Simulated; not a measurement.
## LiCaAlF6: a ladder of calculations

Cell of run 1: a COD entry.

Space group P-31c (No. 163); a = 5.0070, c = 9.6420 Å, γ = 120.00°.

```
site  Wyckoff  site symmetry       x       y       z
  Li       2c            3.2  0.3333  0.6667  0.2500
  Ca       2b           -3..  0.0000  0.0000  0.0000
  Al       2d            3.2  0.6667  0.3333  0.2500
   F      12i              1  0.3769  0.0311  0.1434
```

One atom of each set is listed.

Relaxed positions (PBE, cell held):

Li (0.3333, 0.6667, 0.2500)
Ca (0.0000, 0.0000, 0.0000)
Al (0.6667, 0.3333, 0.2500)
F (0.3750, 0.0274, 0.1423)

All runs are DFT with the program (plane waves and PAW, scalar-relativistic unless spin–orbit coupling is named, Γ-centred meshes, Fermi–Dirac smearing where given) in this cell.

Run 1: PBE, atoms as given; 420 eV, 6×6×3 k-points, smearing 0.02 eV.
Run 2: PBE, atoms relaxed; 420 eV, 6×6×3 k-points, smearing 0.02 eV.
Run 3: r2SCAN, at the relaxed atoms; 500 eV, 6×6×3 k-points, smearing 0.02 eV.

```
run   Ca V_zz (η)   F V_zz (η)
  1  -1.04 (0.00)  6.13 (0.50)
  2             ?            ?
  3  -0.98 (0.00)  6.19 (0.44)
```

V_zz in 10²¹ V/m²; 2 of the 4 sets of like atoms are followed.

(1) Estimate the row of run 2.

Answers

(1) Ca: -0.96 (0.00); F: 6.33 (0.47). It lies nearest to run 1, from whose tensors on these sites it differs by 0.21 at most (largest principal value of the difference, on F). Taken one at a time, the functional (r2SCAN with its higher cutoff) moves the tensors on these sites by up to 0.23 (largest principal value of the change, on F), the positions of the atoms (as given or relaxed) by 0.21 (F).

In run 1 the atoms aren't at the calculated equilibrium (largest force 0.37 eV/Å).

Run times: 3 timed runs behind this (inputs of 18 atoms) needed 11 to 27 s of wall time each, on one thread of Intel Xeon 6975P-C (Granite Rapids). Launch command: `dft run input.yaml --threads 1 --pin off --max-ram 2560MiB --backend cpu --events-out ev --progress --plain --runs-dir out`. The hosts were shared with other jobs. The program was a development build.
